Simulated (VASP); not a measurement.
The system is CaF2.

```
Ca F
1.0
     3.74957    0.00000    0.00000
     0.00000    3.74957    0.00000
     0.00000    0.00000    3.02289
Ca F
1 2
Cartesian
  0.0000 0.0000 1.5114
  1.8748 0.0000 0.0000
  0.0000 1.8748 0.0000
```

The cell comes from a database or a generator and needn't be the stable form of this composition.

Base run:

```yaml
Program: VASP 6.6.1
Functional: PBE0(alpha)
Potentials_or_basis: VASP PAW PBE potentials, release 64 (Ca_sv, F)
Cutoff: 520 eV
k_mesh: 4 × 4 × 5
Occupations: fermi-dirac, width 0.05 eV
Spin: no spin polarisation
```

Its results: band gap on the k mesh 5.77 eV, indirect (least direct gap 6.35 eV); pressure -0.4 GPa.

Problem. The run is repeated on the same cell with these changes: share of exact exchange from 0.05 to 0.3. What comes out?

Solution. Band gap on the k mesh 8.89 eV, indirect (least direct gap 9.46 eV); pressure -2.3 GPa.

Caveats: the PAW data sets were made with another functional, which shifts forces and pressure a little; an odd mesh through Γ misses points on the zone boundary, where band edges often lie.

Timing: of two timed runs behind this (PBE0(alpha) single point; inputs of 3 atoms), the shorter took 3.9 min of wall time and the longer 5.3 min, on one MPI rank of Intel Xeon 6975P-C (Granite Rapids). Launch command: `mpirun -np 1 vasp_std > vasp.out`. The hosts were shared with other jobs, which can slow a run.
